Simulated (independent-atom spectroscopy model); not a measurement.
Calculated for a thin film: kinematic factor at the mean atomic weight, Rutherford cross section in the laboratory frame with L'Ecuyer screening, area = atoms × cross section. Energy loss, isotope splitting and nuclear resonances are left out, resolution is ideal, and atoms about as light as the ion give no peak. Conditions: 2.3 MeV ⁴He ions, scattering angle 160°.

Question: Which composition gives this spectrum?

```csv
energy (keV),relative intensity
1413,19.3
1992,85.0
2025,100.0
```

In this model the signal per atom, relative to the largest, is 0.0964 for the peak at 1413, 0.850 for the peak at 1992, 1.00 for the peak at 2025.

A. AgSbS₂
B. Ag₅SbS₄
C. Ag₂Sb₂S
D. Ag₃SbS₃

Answer: A. Assignments: 1413 S, 1992 Ag, 2025 Sb. Intensity over signal per atom gives S 19.3/0.0964 ≈ 200, Ag 85.0/0.850 ≈ 100, Sb 100.0/1.00 ≈ 100, in the ratio 2 : 1 : 1.
